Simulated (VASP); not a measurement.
# TiNi (Pm-3m) in VASP: further runs

The runs below take TiNi through single point, relaxation of cell and atoms, with PBE+D3(BJ).

All numbers are computed with VASP 6.6.1; they aren't measurements. Logs are shortened: lines on timing, memory, paths and dates and some standing lists are left out, and cuts for length are marked.

**1. The structure**

It takes space group Pm-3m (No. 221, cubic). Conventional cell: a = 3.011 Å, b = 3.011 Å, c = 3.011 Å, α = 90.00°, β = 90.00°, γ = 90.00°. Ti (site symmetry m-3m) has 8 Ni at 2.61 Å as nearest neighbours. Ni (site symmetry m-3m) has 8 Ti at 2.61 Å as nearest neighbours.

The cell comes from a database or a generator and needn't be the stable form of this composition.

**2. Single point, PBE+D3(BJ) (relaxed again under DFT PBE+D3(BJ), scalar-relativistic, plane waves, PAW)**

File INCAR:

```
SYSTEM = TiNi
  ALGO = Normal
  EDIFF = 1E-6
  ENCUT = 520
  GGA = PE
  ISIF = 2
  ISMEAR = 0
  IVDW = 12
  LASPH = .TRUE.
  LCHARG = .FALSE.
  LREAL = .FALSE.
  LWAVE = .FALSE.
  NBANDS = 18
  NELM = 100
  PREC = Accurate
  SIGMA = 0.1
```

File KPOINTS:

```
k-points
0
G
  14 14 14
  0 0 0
```

File POSCAR:

```
TiNi
1.0
    2.9701057907      0.0000000000      0.0000000000
    0.0000000000      2.9701057907      0.0000000000
    0.0000000000      0.0000000000      2.9701057907
Ti Ni
1 1
Direct
    0.5000000000      0.5000000000      0.5000000000
    0.0000000000      0.0000000000      0.0000000000
```

Potentials or basis: VASP PAW PBE potentials, release 64 (Ti_sv, Ni).

Started as:

```console
cat potpaw_PBE.64/Ti_sv/POTCAR potpaw_PBE.64/Ni/POTCAR > POTCAR
mpirun -np 1 vasp_std > vasp.out
```

OUTCAR:

```text
SYSTEM = TiNi
   EDIFF = 1E-6
   ENCUT = 520
   GGA = PE
   ISIF = 2
   ISMEAR = 0
   IVDW = 12
   LASPH = .TRUE.
   LREAL = .FALSE.
   NELM = 100
   PREC = Accurate
 IVDW          = 12

 ion  position               nearest neighbor table
   1  0.500  0.500  0.500-   2 2.57   2 2.57   2 2.57   2 2.57   2 2.57   2 2.57   2 2.57   2 2.57

   2  0.000  0.000  0.000-   1 2.57   1 2.57   1 2.57   1 2.57   1 2.57   1 2.57   1 2.57   1 2.57

  LATTYP: Found a simple cubic cell.
 ALAT       =     2.9701057907

  Lattice vectors:

 A1 = (   2.9701057907,   0.0000000000,   0.0000000000)
 A2 = (   0.0000000000,   2.9701057907,   0.0000000000)
 A3 = (   0.0000000000,   0.0000000000,   2.9701057907)

Analysis of symmetry for initial positions (statically):
=====================================================================
 Subroutine PRICEL returns:
 Original cell was already a primitive cell.

 Routine SETGRP: Setting up the symmetry group for a
 simple cubic supercell.

 Subroutine GETGRP returns: Found 48 space group operations
 (whereof 48 operations were pure point group operations)
 out of a pool of 48 trial point group operations.

The static configuration has the point symmetry O_h .

Analysis of symmetry for dynamics (positions and initial velocities):
=====================================================================
 Subroutine PRICEL returns:
 Original cell was already a primitive cell.

 Routine SETGRP: Setting up the symmetry group for a
 simple cubic supercell.

 Subroutine GETGRP returns: Found 48 space group operations
 (whereof 48 operations were pure point group operations)
 out of a pool of 48 trial point group operations.

The dynamic configuration has the point symmetry O_h .

 Subroutine INISYM returns: Found 48 space group operations
 (whereof 48 operations are pure point group operations),
 and found     1 'primitive' translations

----------------------------------------------------------------------------------------

                                     Primitive cell

  volume of cell :      26.2009

  direct lattice vectors                    reciprocal lattice vectors
     2.970105791  0.000000000  0.000000000     0.336688344  0.000000000  0.000000000
     0.000000000  2.970105791  0.000000000     0.000000000  0.336688344  0.000000000
     0.000000000  0.000000000  2.970105791     0.000000000  0.000000000  0.336688344

  length of vectors
     2.970105791  2.970105791  2.970105791     0.336688344  0.336688344  0.336688344

  position of ions in fractional coordinates (direct lattice)
     0.500000000  0.500000000  0.500000000
[... 80 lines left out ...]
   EDIFFG = 0.1E-04   stopping-criterion for IOM
   NSW    =      0    number of steps for IOM
   IBRION =     -1    ionic relax: 0-MD 1-quasi-New 2-CG
   NFREE  =      0    steps in history (QN), initial steepest desc. (CG)
   ISIF   =      2    stress and relaxation
   ISYM   =      2    0-nonsym 1-usesym 2-fastsym
   POTIM  = 0.5000    time-step for ionic-motion
   TEBEG  =    0.0;   TEEND  =   0.0 temperature during run
   PSTRESS=    0.0 pullay stress
   NELECT =      22.0000    total number of electrons
   NUPDOWN=      -1.0000    fix difference up-down
   EMIN   =  10.00;   EMAX   =-10.00  energy-range for DOS
   EFERMI =   0.00;   METHOD = LEGACY
   ISMEAR =     0;   SIGMA  =   0.10  broadening in eV -4-tet -1-fermi 0-gaus
   EFERMI_NEDOS =   21; number of points for ismear=-14 and -15
   IALGO  =     38    algorithm
   IMIX   =      4    mixing-type and parameters
     AMIX     =   0.40;   BMIX     =  1.00
     AMIX_MAG =   1.60;   BMIX_MAG =  1.00
  volume/ion in A,a.u.               =      13.10        88.41
  Fermi-wavevector in a.u.,A,eV,Ry     =   1.544462  2.918609 32.454819  2.385362
  Thomas-Fermi vector in A             =   2.649979
   LORBIT       =      0    0 simple, 1 ext, 2 COOP (PROOUT), +10 PAW based schemes
   GGA     = PE    functional components
   LHFCALC =     F    Hartree Fock is set to
   AEXX    =    0.0000 exact exchange contribution
   IVDW    =    12    specifies the selected vdW correction
   LEPSILON=     F    determine dielectric tensor
   LRPA    =     F    only Hartree local field effects (RPA)
 non-spin polarized calculation
 Gauss-broadening in eV      SIGMA  =   0.10
  energy-cutoff  :      520.00
  volume of cell :       26.20
 maximum number of plane-waves:       739
 NGX is ok and might be reduce to    24
   NGX = 11   NGY = 11   NGZ = 11

 number of electron      21.9999984 magnetization

 Free energy of the ion-electron system (eV)
  ---------------------------------------------------
  ext. energy  EPLUGINS =         0.00000000
  ---------------------------------------------------
  free energy    TOTEN  =       -14.00319014 eV

  energy without entropy =      -13.98894023  energy(sigma->0) =      -13.99606518

 E-fermi :   9.8527     XC(G=0): -12.6000

 val. band max:        9.8413047933   @ k =   0.3571   0.0714   0.0000
 cond. band min:       9.8598039686   @ k =   0.3571   0.2143   0.2143
 fundamental gap:      0.0184991753
 Fermi energy:         9.8526905052

 k-point     1 :       0.0000    0.0000    0.0000
  band No.  band energies     occupation
      1     -47.2921      2.00000
      2     -23.3814      2.00000
      3     -23.3814      2.00000
      4     -23.3814      2.00000
      5       1.9614      2.00000
      6       5.8753      2.00000
[... 481 lines left out ...]
      5       4.7527      2.00000
      6       6.3814      2.00000
[... 10 lines left out ...]
     17      19.2173      0.00000
     18      23.3898      0.00000

 [... further k-points ...]

------------------------ aborting loop because EDIFF is reached ----------------------------------------

 Edisp (eV)   -1.14561

 E8    (eV) :    -0.5243

  FORCE on cell =-STRESS in cart. coord.  units (eV):
  Direction    XX          YY          ZZ          XY          YZ          ZX
  --------------------------------------------------------------------------------------
  -------------------------------------------------------------------------------------
  Total      -0.10874    -0.10874    -0.10874    -0.00000     0.00000    -0.00000
  in kB      -6.64951    -6.64951    -6.64951    -0.00000     0.00000    -0.00000
  external pressure =       -6.65 kB  Pullay stress =        0.00 kB

 VOLUME and BASIS-vectors are now :
 -----------------------------------------------------------------------------
  energy-cutoff  :      520.00
  volume of cell :       26.20
      direct lattice vectors                 reciprocal lattice vectors
     2.970105791  0.000000000  0.000000000     0.336688344  0.000000000  0.000000000
     0.000000000  2.970105791  0.000000000     0.000000000  0.336688344  0.000000000
     0.000000000  0.000000000  2.970105791     0.000000000  0.000000000  0.336688344

 POSITION                                       TOTAL-FORCE (eV/Angst)
 -----------------------------------------------------------------------------------
      1.48505      1.48505      1.48505         0.000000      0.000000      0.000000
      0.00000      0.00000      0.00000         0.000000      0.000000      0.000000
 -----------------------------------------------------------------------------------
    total drift:                                0.000000      0.000000     -0.000000

  FREE ENERGIE OF THE ION-ELECTRON SYSTEM (eV)
  ---------------------------------------------------
  free  energy   TOTEN  =       -15.1487997922 eV

  energy  without entropy=      -15.1345498846  energy(sigma->0) =      -15.14167484
```

stdout:

```text
POSCAR found type information on POSCAR TiNi
 POSCAR found :  2 types and       2 ions
 scaLAPACK will be used
 LDA part: xc-table for (Slater+PW92), standard interpolation
 POSCAR, INCAR and KPOINTS ok, starting setup
 FFT: planning ... GRIDC
 FFT: planning ... GRID_SOFT
 FFT: planning ... GRID
 WAVECAR not read
 entering main loop
```

Wall time 17 s (1 thread of Intel Xeon 6975P-C (Granite Rapids), shared host); peak memory 0.19 GiB.

What came out:

- Free energy: -15.1488 eV
- Pressure: -0.7 GPa
- Band gap on the k mesh: none (metal or under the smearing width)
- Dispersion energy per atom: -0.573 eV

Levels at points of the mesh, in eV from the Fermi level:
```csv
k point,band 9,band 10,band 11,band 12,band 13,band 14
"(0.00, 0.00, 0.00)",-2.03,-2.03,0.46,0.46,2.66,2.66
"(0.50, 0.00, 0.00)",-2.13,-1.71,-0.76,-0.59,0.65,0.65
"(0.50, 0.50, 0.00)",-1.30,-0.74,0.53,0.53,0.94,2.35
"(0.50, 0.50, 0.50)",-2.19,-2.19,-1.28,-1.28,3.21,3.21
```

Caveat: pairwise dispersion overbinds metals, which lowers pressure and volume.

**3. Relaxation of cell and atoms, PBE+D3(BJ)**

File INCAR:

```
SYSTEM = TiNi
ALGO = Normal ; EDIFF = 1E-7
EDIFFG = -0.005 ; ENCUT = 600
GGA = PE ; IBRION = 2
ISIF = 3 ; ISMEAR = 0
IVDW = 12 ; LASPH = .TRUE.
LCHARG = .FALSE. ; LREAL = .FALSE.
LWAVE = .FALSE. ; NELM = 100
NSW = 70 ; PREC = Accurate
SIGMA = 0.1
```

KPOINTS is that of step 2.

File POSCAR:

```
TiNi
1.0
    3.0112878937      0.0000000000      0.0000000000
    0.0000000000      3.0112878937      0.0000000000
    0.0000000000      0.0000000000      3.0112878937
Ti Ni
1 1
Direct
    0.5000000000      0.5000000000      0.5000000000
    0.0000000000      0.0000000000      0.0000000000
```

Potentials or basis: VASP PAW PBE potentials, release 64 (Ti_sv, Ni).

Started as:

```console
cat potpaw_PBE.64/Ti_sv/POTCAR potpaw_PBE.64/Ni/POTCAR > POTCAR
mpirun -np 1 vasp_std > vasp.out
```

OUTCAR:

```text
SYSTEM = TiNi
   EDIFF = 1E-7
   EDIFFG = -0.005
   ENCUT = 600
   GGA = PE
   IBRION = 2
   ISIF = 3
   ISMEAR = 0
   IVDW = 12
   LASPH = .TRUE.
   LREAL = .FALSE.
   NELM = 100
   NSW = 70
   PREC = Accurate
 IVDW          = 12

 ion  position               nearest neighbor table
   1  0.500  0.500  0.500-   2 2.61   2 2.61   2 2.61   2 2.61   2 2.61   2 2.61   2 2.61   2 2.61

   2  0.000  0.000  0.000-   1 2.61   1 2.61   1 2.61   1 2.61   1 2.61   1 2.61   1 2.61   1 2.61

  LATTYP: Found a simple cubic cell.
 ALAT       =     3.0112878937

  Lattice vectors:

 A1 = (   3.0112878937,   0.0000000000,   0.0000000000)
 A2 = (   0.0000000000,   3.0112878937,   0.0000000000)
 A3 = (   0.0000000000,   0.0000000000,   3.0112878937)

Analysis of symmetry for initial positions (statically):
=====================================================================
[... 235 lines left out ...]
     11      10.9267      0.00000
     12      10.9267      0.00000
     13      13.2585      0.00000
     14      13.2585      0.00000
[... 534 lines left out ...]
--------------------------------------- Ionic step        5  -------------------------------------------

 number of electron      21.9999984 magnetization

 Free energy of the ion-electron system (eV)
  ---------------------------------------------------
  ext. energy  EPLUGINS =         0.00000000
  ---------------------------------------------------
  free energy    TOTEN  =       -14.00158679 eV

  energy without entropy =      -13.98734244  energy(sigma->0) =      -13.99446461

 E-fermi :   9.8742     XC(G=0): -12.6087

 val. band max:        9.8633703302   @ k =   0.3571   0.0714   0.0000
 cond. band min:       9.8815470263   @ k =   0.3571   0.2143   0.2143
 fundamental gap:      0.0181766960
 Fermi energy:         9.8741973501

 k-point     1 :       0.0000    0.0000    0.0000
  band No.  band energies     occupation
      1     -47.2671      2.00000
      2     -23.3564      2.00000
      3     -23.3564      2.00000
      4     -23.3564      2.00000
      5       1.9758      2.00000
      6       5.8872      2.00000
      7       5.8872      2.00000
      8       7.8439      2.00000
      9       7.8439      2.00000
     10       7.8439      2.00000
     11      10.3385      0.00000
     12      10.3385      0.00000
     13      12.5373      0.00000
     14      12.5373      0.00000
[... 448 lines left out ...]
  FREE ENERGIE OF THE ION-ELECTRON SYSTEM (eV)
  ---------------------------------------------------
  free  energy   TOTEN  =       -15.1491702828 eV

  energy  without entropy=      -15.1349259364  energy(sigma->0) =      -15.14204811

 reached required accuracy - stopping structural energy minimisation
```

OSZICAR:

```text
N       E                     dE             d eps       ncg     rms          rms(c)
DAV:   1     0.170623331450E+03    0.17062E+03   -0.12435E+04  3640   0.212E+03
DAV:   2    -0.219298295782E+01   -0.17282E+03   -0.17044E+03  3719   0.423E+02
[... 56 lines left out ...]
DAV:   2    -0.140027478425E+02   -0.77097E-03   -0.89699E-03  3935   0.147E+00    0.365E-01
DAV:   3    -0.140016048424E+02    0.11430E-02   -0.56599E-03  4784   0.116E+00    0.552E-02
DAV:   4    -0.140015847407E+02    0.20102E-04   -0.13087E-04  4814   0.132E-01    0.221E-02
DAV:   5    -0.140015845863E+02    0.15443E-06   -0.20816E-05  5167   0.325E-02    0.108E-02
DAV:   6    -0.140015867038E+02   -0.21175E-05   -0.37156E-06  4782   0.153E-02    0.888E-03
DAV:   7    -0.140015867802E+02   -0.76416E-07   -0.34891E-06  5355   0.204E-02    0.647E-04
DAV:   8    -0.140015867873E+02   -0.71036E-08   -0.11202E-07  2417   0.375E-03
   5 F= -.15149170E+02 E0= -.15142048E+02  d E =-.290503E-05
```

It took 71 s on 1 thread of Intel Xeon 6975P-C (Granite Rapids), shared host; peak memory 0.2 GiB.

Results:

| Item | Value |
| --- | --- |
| Free energy | -15.1492 eV |
| Relaxed volume | 13.08 Å³/atom |
| Relaxed cell | a = 2.968 Å, b = 2.968 Å, c = 2.968 Å, α = 90.00°, β = 90.00°, γ = 90.00° |
| Space group after relaxing (to 0.05 Å) | Pm-3m (No. 221) |
| Energy gained by relaxing | 12.9 meV/atom |
| Ionic steps | 5 |
| Pressure after relaxing | 0.0 GPa |
| Band gap on the k mesh | none (metal or under the smearing width) |
| Dispersion energy per atom | -0.574 eV |

The path:
```csv
step,energy change (eV),largest force (eV/Å),pressure (GPa),volume (Å³)
1,0.0000,0.0000,-6.83,27.31
2,0.0001,0.0000,7.98,25.07
3,-0.0257,0.0000,-0.09,26.15
4,-0.0257,0.0000,0.09,26.13
5,-0.0257,0.0000,-0.04,26.16
```

Final structure:
```xyz
2
Lattice="2.9685 0.0000 0.0000 0.0000 2.9685 0.0000 0.0000 0.0000 2.9685" Properties=species:S:1:pos:R:3 pbc="T T T"
Ti    1.4842    1.4842    1.4842
Ni    2.9685    0.0000    0.0000
```

Levels at points of the mesh, in eV from the Fermi level:
| k point | band 8 | band 9 | band 10 | band 11 | band 12 | band 13 | band 14 | band 15 |
| --- | --- | --- | --- | --- | --- | --- | --- | --- |
| (0.00, 0.00, 0.00) | -2.03 | -2.03 | -2.03 | 0.46 | 0.46 | 2.66 | 2.66 | 2.66 |
| (0.50, 0.00, 0.00) | -2.14 | -2.14 | -1.72 | -0.76 | -0.59 | 0.65 | 0.65 | 2.29 |
| (0.50, 0.50, 0.00) | -2.81 | -1.31 | -0.74 | 0.53 | 0.53 | 0.94 | 2.36 | 2.36 |
| (0.50, 0.50, 0.50) | -2.20 | -2.20 | -2.20 | -1.28 | -1.28 | 3.22 | 3.22 | 6.40 |

Caveat: pairwise dispersion overbinds metals, which lowers pressure and volume. Spin polarisation is off, so any magnetic state and its effect on volume and gap are missing.
